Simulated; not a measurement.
**SiRu: convergence with k mesh**

SiRu:

```xyz
2
Lattice="2.9161 0.0000 0.0000 0.0000 2.9161 0.0000 0.0000 0.0000 2.9161" Properties=species:S:1:pos:R:3 pbc="T T T"
Ru    0.0000    0.0000    0.0000
Si    1.4581    1.4581    1.4581
```

The cell comes from a database or a generator and needn't be the stable form of this composition.

- Program: an electronic-structure code
- Task: convergence study
- Functional: PBE
- Potentials or basis: all-electron LAPW, scalar-relativistic
- Cutoff: 250 eV (chosen from the basis error)
- Basis error allowed: 0.001 eV/atom
- k mesh: 2 × 2 × 2
- Occupations: fermi-dirac, width 0.05 eV
- Spin: no spin polarisation

These are the settings of the first run; the series varies k mesh, with any setting tied to it.

Hardware: 1 thread of Arm Neoverse V2, with other jobs on the host.

Question: The values tried are 2 × 2 × 2, 3 × 3 × 3, 4 × 4 × 4, 6 × 6 × 6, 7 × 7 × 7, 9 × 9 × 9, 11 × 11 × 11, 13 × 13 × 13, loosest first. From which on does the pressure stay within 0.1 GPa of the tightest run that finished?

Answer: From 11 × 11 × 11 on.

```tsv
k mesh	energy less the tightest run, at zero smearing (meV/atom)	pressure (GPa)	gap on the mesh (eV)	SCF cycles	CPU time (s)	peak memory (GiB)
2 × 2 × 2	343.66	23.99	0.000	7	1.5	0.22
3 × 3 × 3	62.51	4.21	1.143	7	1.4	0.22
4 × 4 × 4	94.70	8.43	0.000	9	2.4	0.24
6 × 6 × 6	-4.50	6.02	0.000	7	3.3	0.25
7 × 7 × 7	22.07	6.72	0.000	7	3.2	0.25
9 × 9 × 9	4.89	5.73	0.000	7	5	0.28
11 × 11 × 11	4.09	5.48	0.000	7	7.4	0.31
13 × 13 × 13	0.00	5.51	0.000	7	11	0.36
```

Against the tightest run, the gap on the mesh stays within 0.01 eV from 4 × 4 × 4 on. Not settled before the last step: the energy (to 1 meV/atom). Meshes of other sizes hit other points, so gaps and Fermi surfaces needn't settle smoothly. The tightest run that finished is the yardstick and may itself not be fully converged.
